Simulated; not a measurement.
# Where the states of SrC₂ lie

Space group C2/c (No. 15). a = 7.045 Å, b = 4.468 Å, c = 7.684 Å, α = 90.00°, β = 107.22°, γ = 90.00°
```json
{"atom": "Sr", "site": "4e", "symmetry": "2", "x": "0.0000", "y": "0.1833", "z": "0.2500"}
{"atom": "C", "site": "8f", "symmetry": "1", "x": "0.7780", "y": "0.6650", "z": "0.0610"}
```

The runs use the primitive cell with vectors (3.523, -2.234, 0.000), (3.523, 2.234, 0.000), (-2.275, 0.000, 7.339) Å, to which the k mesh refers.

The cell comes from COD entry 1522127, which wasn't checked; take it as a given geometry.

These are results of DFT, PBE, all-electron LAPW, scalar-relativistic, not measurements.

The runs use a Γ-centred 8×8×4 k mesh, Fermi–Dirac smearing of 0.08 eV, basis error target 1 meV/atom, no spin polarisation.

**Question.** Which of the resolved shells contributes most in the top eV of the valence band?

**Answer.** C 2p, with 69 % of all states there; C 2s follows with 19 %.

**Question.** Tabulate the density of states.

**Answer.** States per eV and cell, averaged over 0.6 eV, from -3.5 to 5.9 eV, with energies (bin centres) from the valence-band top; empty bins are left out. The partial columns, the largest 4 alone, are projections on Löwdin-orthogonalised atomic shells (those that the program's projection atoms carry: the occupied ones and, for some elements, an empty d or f shell; other empty shells have no column), summed over atoms of an element. Weights on diffuse s and p shells depend on that basis and aren't pure angular character.
| E (eV) | total | C 2p | C 2s | Sr 5s | Sr 4p |
| --- | --- | --- | --- | --- | --- |
| -3.3 | 2.72 | 1.43 | 0.95 | 0.26 | 0.03 |
| -2.7 | 3.90 | 2.09 | 1.51 | 0.17 | 0.05 |
| -2.1 | 3.55 | 2.97 | 0.23 | 0.23 | 0.04 |
| -1.5 | 9.21 | 8.69 | 0.20 | 0.06 | 0.12 |
| -0.9 | 1.35 | 1.14 | 0.08 | 0.09 | 0.01 |
| -0.3 | 5.94 | 4.05 | 1.18 | 0.32 | 0.05 |
| 2.7 | 0.19 | 0.11 | 0.00 | 0.00 | 0.00 |
| 3.3 | 1.11 | 0.57 | 0.01 | 0.00 | 0.00 |
| 3.9 | 2.01 | 1.00 | 0.02 | 0.02 | 0.00 |
| 4.5 | 2.64 | 1.34 | 0.03 | 0.04 | 0.00 |
| 5.1 | 2.97 | 1.46 | 0.04 | 0.11 | 0.00 |
| 5.7 | 3.67 | 1.80 | 0.06 | 0.27 | 0.01 |

The run behind this (6 atoms in its input) took 7.1 min of wall time on 2 threads (processor not recorded). The program was a development build.
